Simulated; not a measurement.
The following input was run with an electronic-structure code.

```yaml
crystal:
  lattice:
    - [2.0520489479, 1.1847510124, 7.29067]
    - [-2.0520489479, 1.1847510124, 7.29067]
    - [0.0, -2.3695020249, 7.29067]
  atoms:
    - { symbol: Tl, position: [0.5, 0.5, 0.5] }
    - { symbol: Bi, position: [0.0, 0.0, 0.0] }
    - { symbol: S, position: [0.2624, 0.2624, 0.2624] }
    - { symbol: S, position: [0.7376, 0.7376, 0.7376] }
basis:
  ecutwfc: 420
kpoints:
  mp_grid: { grid: [12, 12, 12] }
hamiltonian:
  xc: pbe
scf:
  occupations: { method: gaussian, width: 0.02 }
output:
  forces: true
  stress: true
  eigenvalues: true
relax:
  adjacent_minimum: "off"
  f_tol: 0.005
  max_steps: 80
  cell: { stress_tol: 0.05 }
```

Run as
```bash
dft run input.yaml --threads 1 --pin off --max-ram 2560MiB --backend cpu --events-out ev --progress --plain --runs-dir out
```

The calculation used an electronic-structure code, DFT PBE, scalar-relativistic, plane waves, PAW.

Abridged output:

```
Pseudopotentials: kind: paw
Pseudopotential: Tl, paw, valence charge 13, recommended cutoff 420 eV (normal)
Pseudopotential: Bi, paw, valence charge 15, recommended cutoff 420 eV (normal)
Pseudopotential: S, paw, valence charge 6, recommended cutoff 420 eV (normal)
Functional definition: PBE
Crystal: 4 atoms, lattice volume = 106.349 Å³
Basis set: ecut = 420 eV, 2041 PW (Γ), FFT grids on a1−a3, a2−a3, a3, exchange–correlation on 60×60×108 points (8 copies of the dense FFT grid, shifted against one another)
Bands: 24, of which v1, the nominal top of the filled ones, is band 20 counted from 1 (19 counted from 0)
Symmetry: 12 space group operations
Space group: R-3m (ITA 166), of the structure as read, at distance tolerance 4.7e-5 Å
k-points: 189 of 1728
Initial density: superposition of atomic densities (neutral atoms: chi_scale 0, normalization atom), corrected by the library's trained network
Initial wavefunctions: pseudopotential atomic-orbital guess
Functional: x = pbe(κ = 0.804, μ = 0.21951497), c = pbe(β = 0.06672455)
SCF iter   1: F=—  HF=-25646.498357 eV  |F-HF|=—  |Δ(HF+E_count)|=         —  Δρ=8.51e-4  dr2=1.04e-3  ethr=1.77e-3  ⟨swp⟩=6.8  Hψ=22478  notcnv=0
SCF iter   2: F=—  HF=-25646.496579 eV  |F-HF|=—  |Δ(HF+E_count)|=   1.78e-3  Δρ=4.21e-4  dr2=1.46e-4  ethr=2.61e-6  ⟨swp⟩=2.0  Hψ=10542  notcnv=0
SCF iter   3: F=—  HF=-25646.496705 eV  |F-HF|=—  |Δ(HF+E_count)|=   1.26e-4  Δρ=1.69e-4  dr2=2.42e-5  ethr=3.64e-7  ⟨swp⟩=2.0  Hψ=6399  notcnv=0
SCF iter   4: F=—  HF=-25646.496688 eV  |F-HF|=—  |Δ(HF+E_count)|=   1.68e-5  Δρ=5.88e-5  dr2=5.18e-6  ethr=6.04e-8  ⟨swp⟩=2.0  Hψ=6994  notcnv=0
SCF iter   5: F=—  HF=-25646.496695 eV  |F-HF|=—  |Δ(HF+E_count)|=   7.18e-6  Δρ=1.47e-5  dr2=3.75e-7  ethr=1.30e-8  ⟨swp⟩=2.0  Hψ=7350  notcnv=0
SCF iter   6: F=-25646.496696 eV  HF=-25646.496696 eV  |F-HF|=4.49e-8  |Δ(HF+E_count)|=   4.10e-7  Δρ=5.07e-6  dr2=4.48e-8  ethr=2.50e-10  ⟨swp⟩=6.2  Hψ=21212  notcnv=0
SCF 1 converged in 6 iterations: F = -25646.496696 eV  dr2 = 4.48e-8
relax step   1: F+E_penalty+E_count = -25646.49669561 eV  Δ(F+E_penalty+E_count) = +0.000e0 eV  max|allowed force component| = 1.142e-1 eV/Å  Δτ_max = 0.0000 Å  P = +2.342 GPa  Ω = 106.349 Å³  (6 SCF iters, dr2 threshold 1.00e-7 eV, accepted)
Crystal: 4 atoms, lattice volume = 112.899 Å³
Basis set: ecut = 420 eV, 2173 PW (Γ), FFT grids on a1−a3, a2−a3, a3, exchange–correlation on 60×60×108 points (8 copies of the dense FFT grid, shifted against one another)
Initial density: handed on by an earlier stage of this run
Initial wavefunctions: those handed on with the density
SCF iter   1: F=—  HF=-25646.514110 eV  |F-HF|=—  |Δ(HF+E_count)|=         —  Δρ=1.67e-3  dr2=1.43e-2  ethr=3.70e-5  ⟨swp⟩=2.1  Hψ=27939  notcnv=0
SCF iter   2: F=—  HF=-25646.511672 eV  |F-HF|=—  |Δ(HF+E_count)|=   2.44e-3  Δρ=9.43e-4  dr2=3.04e-3  ethr=3.57e-5  ⟨swp⟩=2.0  Hψ=5799  notcnv=0
SCF iter   3: F=—  HF=-25646.511304 eV  |F-HF|=—  |Δ(HF+E_count)|=   3.68e-4  Δρ=3.56e-4  dr2=2.76e-4  ethr=7.61e-6  ⟨swp⟩=2.0  Hψ=5531  notcnv=0
SCF iter   4: F=—  HF=-25646.511329 eV  |F-HF|=—  |Δ(HF+E_count)|=   2.47e-5  Δρ=1.02e-4  dr2=1.56e-5  ethr=6.89e-7  ⟨swp⟩=2.1  Hψ=7287  notcnv=0
SCF iter   5: F=—  HF=-25646.511341 eV  |F-HF|=—  |Δ(HF+E_count)|=   1.23e-5  Δρ=2.88e-5  dr2=1.35e-6  ethr=3.90e-8  ⟨swp⟩=2.5  Hψ=7564  notcnv=0
SCF iter   6: F=-25646.511343 eV  HF=-25646.511343 eV  |F-HF|=9.54e-8  |Δ(HF+E_count)|=   2.40e-6  Δρ=6.73e-6  dr2=5.05e-8  ethr=1.00e-9  ⟨swp⟩=7.0  Hψ=21999  notcnv=0
SCF 2 converged in 6 iterations: F = -25646.511343 eV  dr2 = 5.05e-8
relax step   2: F+E_penalty+E_count = -25646.51134339 eV  Δ(F+E_penalty+E_count) = -1.465e-2 eV  max|allowed force component| = 3.050e-1 eV/Å  Δτ_max = 0.0249 Å  P = -1.128 GPa  Ω = 112.899 Å³  energy of the carried Pulay correction = -1.040e-3 eV  (6 SCF iters, dr2 threshold 4.00e-7 eV, accepted)
Crystal: 4 atoms, lattice volume = 111.688 Å³
Basis set: ecut = 420 eV, 2167 PW (Γ), FFT grids on a1−a3, a2−a3, a3, exchange–correlation on 60×60×108 points (8 copies of the dense FFT grid, shifted against one another)
SCF iter   1: F=—  HF=-25646.529462 eV  |F-HF|=—  |Δ(HF+E_count)|=         —  Δρ=1.03e-3  dr2=1.36e-3  ethr=3.30e-6  ⟨swp⟩=2.1  Hψ=26626  notcnv=0
SCF iter   2: F=—  HF=-25646.529200 eV  |F-HF|=—  |Δ(HF+E_count)|=   2.61e-4  Δρ=5.32e-4  dr2=3.57e-4  ethr=3.30e-6  ⟨swp⟩=2.0  Hψ=5407  notcnv=0
SCF iter   3: F=—  HF=-25646.529091 eV  |F-HF|=—  |Δ(HF+E_count)|=   1.09e-4  Δρ=1.30e-4  dr2=3.22e-5  ethr=8.92e-7  ⟨swp⟩=2.4  Hψ=6460  notcnv=0
SCF iter   4: F=—  HF=-25646.529091 eV  |F-HF|=—  |Δ(HF+E_count)|=   4.50e-7  Δρ=3.76e-5  dr2=2.33e-6  ethr=8.05e-8  ⟨swp⟩=2.0  Hψ=6476  notcnv=0
SCF iter   5: F=-25646.529093 eV  HF=-25646.529093 eV  |F-HF|=1.22e-7  |Δ(HF+E_count)|=   1.69e-6  Δρ=1.14e-5  dr2=1.48e-7  ethr=1.00e-9  ⟨swp⟩=6.2  Hψ=22882  notcnv=0
SCF 3 converged in 5 iterations: F = -25646.529093 eV  dr2 = 1.48e-7
relax step   3: F+E_penalty+E_count = -25646.52909324 eV  Δ(F+E_penalty+E_count) = -1.775e-2 eV  max|allowed force component| = 1.034e-2 eV/Å  Δτ_max = 0.0431 Å  P = -0.096 GPa  Ω = 111.688 Å³  energy of the carried Pulay correction = -8.523e-4 eV  (5 SCF iters, dr2 threshold 4.00e-7 eV, accepted)
Crystal: 4 atoms, lattice volume = 111.763 Å³
SCF iter   1: F=—  HF=-25646.529689 eV  |F-HF|=—  |Δ(HF+E_count)|=         —  Δρ=1.23e-4  dr2=4.72e-5  ethr=2.08e-7  ⟨swp⟩=3.0  Hψ=29011  notcnv=0
SCF iter   2: F=—  HF=-25646.529622 eV  |F-HF|=—  |Δ(HF+E_count)|=   6.65e-5  Δρ=7.18e-5  dr2=1.31e-5  ethr=1.18e-7  ⟨swp⟩=1.7  Hψ=4763  notcnv=0
SCF iter   3: F=—  HF=-25646.529621 eV  |F-HF|=—  |Δ(HF+E_count)|=   8.93e-7  Δρ=1.84e-5  dr2=6.95e-7  ethr=3.26e-8  ⟨swp⟩=2.0  Hψ=5428  notcnv=0
SCF iter   4: F=-25646.529622 eV  HF=-25646.529622 eV  |F-HF|=1.73e-8  |Δ(HF+E_count)|=   2.66e-7  Δρ=4.48e-6  dr2=3.26e-8  ethr=2.87e-10  ⟨swp⟩=6.0  Hψ=23212  notcnv=0
SCF 4 converged in 4 iterations: F = -25646.529622 eV  dr2 = 3.26e-8
relax step   4: F+E_penalty+E_count = -25646.52962153 eV  Δ(F+E_penalty+E_count) = -5.283e-4 eV  max|allowed force component| = 1.149e-2 eV/Å  Δτ_max = 0.0016 Å  P = -0.104 GPa  Ω = 111.763 Å³  energy of the carried Pulay correction = -8.640e-4 eV  (4 SCF iters, dr2 threshold 1.15e-7 eV, accepted)
Crystal: 4 atoms, lattice volume = 111.432 Å³
Basis set: ecut = 420 eV, 2155 PW (Γ), FFT grids on a1−a3, a2−a3, a3, exchange–correlation on 60×60×108 points (8 copies of the dense FFT grid, shifted against one another)
SCF iter   1: F=—  HF=-25646.530104 eV  |F-HF|=—  |Δ(HF+E_count)|=         —  Δρ=1.62e-4  dr2=5.68e-5  ethr=2.69e-7  ⟨swp⟩=3.0  Hψ=29238  notcnv=0
SCF iter   2: F=—  HF=-25646.530033 eV  |F-HF|=—  |Δ(HF+E_count)|=   7.16e-5  Δρ=9.85e-5  dr2=1.95e-5  ethr=1.42e-7  ⟨swp⟩=1.0  Hψ=4536  notcnv=0
SCF iter   3: F=—  HF=-25646.530032 eV  |F-HF|=—  |Δ(HF+E_count)|=   8.59e-7  Δρ=1.95e-5  dr2=5.33e-7  ethr=4.86e-8  ⟨swp⟩=2.0  Hψ=7365  notcnv=0
SCF iter   4: F=-25646.530032 eV  HF=-25646.530032 eV  |F-HF|=1.50e-8  |Δ(HF+E_count)|=   3.64e-7  Δρ=4.88e-6  dr2=4.06e-8  ethr=1.79e-10  ⟨swp⟩=6.0  Hψ=22753  notcnv=0
SCF 5 converged in 4 iterations: F = -25646.530032 eV  dr2 = 4.06e-8
relax step   5: F+E_penalty+E_count = -25646.53003228 eV  Δ(F+E_penalty+E_count) = -4.107e-4 eV  max|allowed force component| = 2.946e-5 eV/Å  Δτ_max = 0.0028 Å  P = +0.010 GPa  Ω = 111.432 Å³  energy of the carried Pulay correction = -8.124e-4 eV  (4 SCF iters, dr2 threshold 7.17e-8 eV, accepted)
Initial wavefunctions: pseudopotential atomic-orbital guess (no wavefunctions were taken with the density)
SCF iter   1: F=—  HF=-25646.530357 eV  |F-HF|=—  |Δ(HF+E_count)|=         —  Δρ=1.61e-4  dr2=1.28e-6  ethr=1.87e-7  ⟨swp⟩=3.7  Hψ=35531  notcnv=0
SCF iter   2: F=—  HF=-25646.530678 eV  |F-HF|=—  |Δ(HF+E_count)|=   3.21e-4  Δρ=8.12e-5  dr2=2.89e-7  ethr=3.19e-9  ⟨swp⟩=2.0  Hψ=7409  notcnv=0
SCF iter   3: F=—  HF=-25646.530810 eV  |F-HF|=—  |Δ(HF+E_count)|=   1.32e-4  Δρ=8.20e-6  dr2=7.64e-9  ethr=7.22e-10  ⟨swp⟩=2.2  Hψ=7328  notcnv=0
SCF iter   4: F=—  HF=-25646.530811 eV  |F-HF|=—  |Δ(HF+E_count)|=   1.21e-6  Δρ=6.94e-7  dr2=7.54e-10  ethr=1.91e-11  ⟨swp⟩=2.0  Hψ=7369  notcnv=0
SCF iter   5: F=—  HF=-25646.530811 eV  |F-HF|=—  |Δ(HF+E_count)|=  3.17e-10  Δρ=3.40e-7  dr2=1.60e-10  ethr=1.88e-12  ⟨swp⟩=2.0  Hψ=5858  notcnv=0
SCF iter   6: F=-25646.530811 eV  HF=-25646.530811 eV  |F-HF|=3.64e-12  |Δ(HF+E_count)|=   1.16e-9  Δρ=7.28e-8  dr2=1.11e-11  ethr=1.00e-12  ⟨swp⟩=5.0  Hψ=18916  notcnv=0
SCF 6 converged in 6 iterations: F = -25646.530811 eV  dr2 = 1.11e-11
SCF converged after 6 iterations
Free energy (F): -25646.530811 eV
Harris-Foulkes:  -25646.530811 eV  (|F-HF|=3.64e-12)
Internal energy: -25646.530811 eV  (E = F + TS)
E sigma→0 (E₀):  -25646.530811 eV
Fermi energy:    7.549014 eV
--- Per-component energies (eV) ---
  E_band       = -150.748572
  E_kinetic    = 843.918061
  E_local      = -2888.188019  (includes V_loc(G=0)·N_el)
  E_nonlocal   = 937.353885
  E_hartree    = 991.328034
  E_xc         = -576.847069
  E_vxc        = -461.326472  (∫ρ·V_xc dr)
  E_paw        = -22025.253820  (= ΣΔE_a)
  E_vpaw       = -565.161671  (= ΣTr[D̂ρ^β])
  E_aug_tail   = -0.000399  (compensation charges beyond the density's cutoff)
  E_ewald      = -2928.841482
  E_smearing   =  0.000000  (= −TS)
--- Forces (eV/Å), atoms counted from 1 ---
  atom   1  Tl     0.00000000     0.00000000     0.00000000
  atom   2  Bi     0.00000000     0.00000000     0.00000000
  atom   3  S      0.00000000     0.00000000     0.00004816
  atom   4  S      0.00000000     0.00000000    -0.00004816
--- Stress (GPa, compression-positive) ---
        0.007967       0.000000       0.000000
        0.000000       0.007967       0.000000
        0.000000       0.000000       0.004126
  P = ⅓ Tr σ = 0.0067 GPa (0.067 kbar)
--- Band table (eV; the first three rows and the last of 189) ---
  k-point 0: bands = ["-15.6999", "-15.6865", "-15.6865", "-15.6799", "-15.6799", "-6.4774", "-4.7146", "-3.3909", "-3.3909", "-3.3461", "-3.2953", "-3.2953", "-1.5717", "1.9620", "5.2877", "5.3079", "5.3079", "5.8613", "5.8613", "7.2988", "7.7992", "9.3609", "9.3609", "12.7304"]
  k-point 1: bands = ["-15.6990", "-15.6870", "-15.6848", "-15.6809", "-15.6801", "-6.4164", "-4.6979", "-3.3899", "-3.3840", "-3.3415", "-3.2966", "-3.2903", "-1.6014", "1.8780", "5.1162", "5.1821", "5.3724", "5.6519", "5.8653", "7.0273", "8.1935", "9.4950", "9.7232", "12.4084"]
  k-point 2: bands = ["-15.6973", "-15.6887", "-15.6830", "-15.6815", "-15.6793", "-6.2364", "-4.6521", "-3.3908", "-3.3649", "-3.3278", "-3.3002", "-3.2774", "-1.7162", "1.7420", "4.3538", "4.9037", "5.2706", "5.8351", "5.9740", "6.5850", "8.8392", "9.8282", "10.1071", "11.6193"]
  k-point 188: bands = ["-15.6999", "-15.6865", "-15.6865", "-15.6799", "-15.6799", "-6.4262", "-4.8712", "-3.3910", "-3.3910", "-3.3452", "-3.2953", "-3.2953", "-1.2415", "1.5301", "5.3490", "5.3490", "5.7315", "5.7844", "5.7844", "6.7125", "8.6163", "9.5908", "9.5908", "11.2165"]
--- Relaxed structure (5 steps of the walk, 5 accepted, 1 SCFs on fresh bases) ---
  F+E_penalty+E_count = -25646.53081079 eV   max|allowed force component| = 4.816e-5 eV/Å   (the final SCF, on the basis selected at the relaxed cell)
  cell:  # Å, volume = 111.4320 Å³
    - [2.07833299, 1.19992611, 7.44713258]
    - [-2.07833299, 1.19992611, 7.44713258]
    - [0.0, -2.39985222, 7.44713258]
  atoms:
    - { symbol: Tl, position: [0.5, 0.5, 0.50000000] }
    - { symbol: Bi, position: [0.0, 0.0, 0.0] }
    - { symbol: S, position: [0.26317642, 0.26317642, 0.26317642] }
    - { symbol: S, position: [0.73682357, 0.73682357, 0.73682357] }
```

The relaxation met its thresholds.

The run took 81 s on 1 thread of Intel(R) Xeon(R) 6975P-C (Granite Rapids), on a shared host, peak memory 0.69 GiB.

Spin–orbit coupling is left out, which can shift energies with elements as heavy as these.